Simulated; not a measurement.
**Does relaxation matter for the field gradients of Si3N4 with an N vacancy?**

Start: a supercell of Si3N4 (space group P6_3/m) built from an entry of the Crystallography Open Database (COD; perhaps a calculated or model structure), with all atoms left at the host's positions.

```
Si N
1.0
     7.60440    0.00000    0.00000
    -3.80220    6.58560    0.00000
     0.00000    0.00000    8.71890
Si N
18 23
Direct
  0.76848 0.17456 0.08333
  0.76848 0.17456 0.41667
  0.76848 0.17456 0.75000
  0.59392 0.76848 0.25000
  0.59392 0.76848 0.58333
  0.59392 0.76848 0.91667
  0.82544 0.59392 0.08333
  0.82544 0.59392 0.41667
  0.82544 0.59392 0.75000
  0.23152 0.82544 0.25000
  0.23152 0.82544 0.58333
  0.23152 0.82544 0.91667
  0.40608 0.23152 0.08333
  0.40608 0.23152 0.41667
  0.40608 0.23152 0.75000
  0.17456 0.40608 0.25000
  0.17456 0.40608 0.58333
  0.17456 0.40608 0.91667
  0.03050 0.33024 0.41667
  0.03050 0.33024 0.75000
  0.70026 0.03050 0.25000
  0.70026 0.03050 0.58333
  0.70026 0.03050 0.91667
  0.66976 0.70026 0.08333
  0.66976 0.70026 0.41667
  0.66976 0.70026 0.75000
  0.96950 0.66976 0.25000
  0.96950 0.66976 0.58333
  0.96950 0.66976 0.91667
  0.29974 0.96950 0.08333
  0.29974 0.96950 0.41667
  0.29974 0.96950 0.75000
  0.33024 0.29974 0.25000
  0.33024 0.29974 0.58333
  0.33024 0.29974 0.91667
  0.66667 0.33333 0.08333
  0.66667 0.33333 0.41667
  0.66667 0.33333 0.75000
  0.33333 0.66667 0.25000
  0.33333 0.66667 0.58333
  0.33333 0.66667 0.91667
```

Sites (sets of like atoms) are named by element and the number of their first atom in this list.

Level of theory: DFT, PBE, plane waves and PAW, scalar-relativistic, collinear spin, 420 eV cutoff, Γ-centred 3×3×2 k-points, Fermi–Dirac smearing 0.01 eV, cell charge +2. Start moments as typed (μB): 0.5 0 0 0 0 0 0 0 0 0 0 0 0 0 0 0.5 0 0.5 0 0 0 0 0 0 0 0 0 0 0 0 0 0 0 0 0 0 0 0 0 0 0 by atom.

The largest force at the start is 0.99 eV/Å. Relaxing the ions at fixed cell moves them by 0.054 Å at most (atom 21, N) and 0.027 Å rms.

```csv
site,atom,moved (Å),first shell before,first shell after,V_zz before (10²¹ V/m²),η before
Si1,1,0.030,3 N at 1.73–1.74 Å,3 N at 1.71–1.72 Å,5.84,0.06
Si4,4,0.028,4 N at 1.73–1.74 Å,4 N at 1.73–1.75 Å,1.11,0.30
Si7,7,0.032,4 N at 1.73–1.74 Å,4 N at 1.72–1.74 Å,0.70,0.08
Si8,8,0.006,4 N at 1.73–1.74 Å,4 N at 1.73–1.74 Å,0.85,0.14
Si10,10,0.015,4 N at 1.73–1.74 Å,4 N at 1.73–1.74 Å,0.82,0.09
Si13,13,0.003,4 N at 1.73–1.74 Å,4 N at 1.73–1.76 Å,0.48,0.76
Si16,16,0.025,3 N at 1.73–1.74 Å,3 N at 1.73–1.74 Å,4.67,0.26
Si17,17,0.021,4 N at 1.73–1.74 Å,4 N at 1.73–1.75 Å,0.82,0.99
N21,21,0.054,3 Si at 1.74 Å,3 Si at 1.71–1.75 Å,-4.53,0.37
N25,25,0.006,3 Si at 1.74 Å,3 Si at 1.73–1.74 Å,-4.26,0.06
N37,37,0.027,3 Si at 1.73 Å,3 Si at 1.74 Å,-2.79,0.09
```

(1) What are V_zz and η after the relaxation?

Results:

(1) 

| site | atom | V_zz after | η after | change of V_zz |
| --- | --- | --- | --- | --- |
| Si1 | 1 | 7.04 | 0.09 | +1.20 |
| Si4 | 4 | 1.40 | 0.80 | +0.29 |
| Si7 | 7 | -0.71 | 0.81 | – |
| Si8 | 8 | 0.61 | 0.80 | -0.24 |
| Si10 | 10 | -0.65 | 0.73 | – |
| Si13 | 13 | 0.43 | 0.86 | – |
| Si16 | 16 | 4.31 | 0.26 | -0.36 |
| Si17 | 17 | -0.98 | 0.78 | – |
| N21 | 21 | -4.51 | 0.29 | +0.02 |
| N25 | 25 | -4.48 | 0.09 | -0.22 |
| N37 | 37 | -2.42 | 0.14 | +0.37 |

The largest change of V_zz along a kept axis is on Si1, from 5.84 to 7.04. In per cent, |V_zz| changes by -8 to +21 on Si, -13 to +5 on N (all sites that start above 2). Where |V_zz| stays above 0.1 and the axes keep their order, η moves most on Si8, from 0.14 to 0.80. On Si17, Si10, Si7, Si13 the largest principal value lies along another axis in the second run, so the two V_zz can't be compared directly. The table leaves out 16 of the 27 sites, with |V_zz| up to 5.01; their tensors move by 0.48 at most along any direction. The statements above cover all sites. The host's own positions weren't relaxed first, so part of the change far from the defect can be the host's relaxation.

The defect repeats with the cell of 41 atoms, so it feels its images: sites between two images don't show the values beside a lone defect, and zeros or small values of η there can come from the images' arrangement. N and Si carry a gradient in the pure host already, so the values there aren't the defect's effect alone. A uniform background compensates the cell's charge. The defect cell has no gap above 0.1 eV on its mesh, so the values can hang on the smearing and the k-mesh. The cell keeps the host's lattice, where the PBE pressure is 7 GPa (in a charged cell this depends on the convention for the mean potential).
Before: The neighbours have not yet relaxed around the defect (largest force 0.99 eV/Å), so a real crystal will differ.
After: The relaxation keeps the symmetry of the vacancy's site, so distortions that break it, Jahn–Teller ones too, aren't explored.

Of two timed runs behind this (inputs of 41 atoms), the shorter needed 28 s of wall time and the longer 2.1 min, on 4 threads of AMD EPYC 9R45 (Zen 5). Launch command: `dft run input.yaml --threads 4 --pin off --max-ram 8192MiB --backend cpu --events-out ev --progress --plain --runs-dir out`. The machines were shared, and the program was a development build.
